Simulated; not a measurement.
The system is WN2.

```xyz
3
Lattice="1.4450 0.8343 5.4667 -1.4450 0.8343 5.4667 0.0000 -1.6685 5.4667" Properties=species:S:1:pos:R:3 pbc="T T T"
W     0.0000    0.0000    0.0000
N     0.0000    0.0000   13.4972
N     0.0000    0.0000    2.9028
```

Base run:

```yaml
Program: an electronic-structure code
Functional: r2SCAN
Potentials_or_basis: built-in PAW
Cutoff: "500 eV (not typed: the program's choice for these potentials)"
k_mesh: 11 × 11 × 11
Occupations: fermi-dirac, width 0.05 eV
Spin: no spin polarisation
```

Its results: band gap on the k mesh none (metal or under the smearing width); pressure -22.9 GPa; largest force 0.423 eV/Å.

Problem. The run is repeated on the same cell with these changes: functional from r2SCAN to PBE; cutoff from 500 eV (not typed: the program's choice for these potentials) to 420 eV (not typed: the program's choice for these potentials); occupations from fermi-dirac, width 0.05 eV to gaussian, width 0.012 eV. What comes out?

Solution. Band gap on the k mesh none (metal or under the smearing width); pressure -19.0 GPa; largest force 0.315 eV/Å.

Caveats: so large a pressure means that the cell lies far from this level's equilibrium, or that cutoff or potentials fall short; spin-orbit coupling is left out, which moves the levels of the heavy elements (some runs); the PAW data sets come from PBE, with cores solved anew for the run's functional, which leaves a small shift of forces and pressure (some runs).

Wall times with 3 atoms in the input: PBE single point, 2.8 s; r2SCAN band structure, 11 s. They ran on one thread of Intel Xeon at 2.3 GHz. Launch command: `dft run input.yaml --threads 1 --pin off --max-ram 3584MiB --backend cpu --events-out ev --progress --plain --runs-dir out`. Each time covers all that its run computed. The hosts were shared, so the times are rough. The program was a development build.
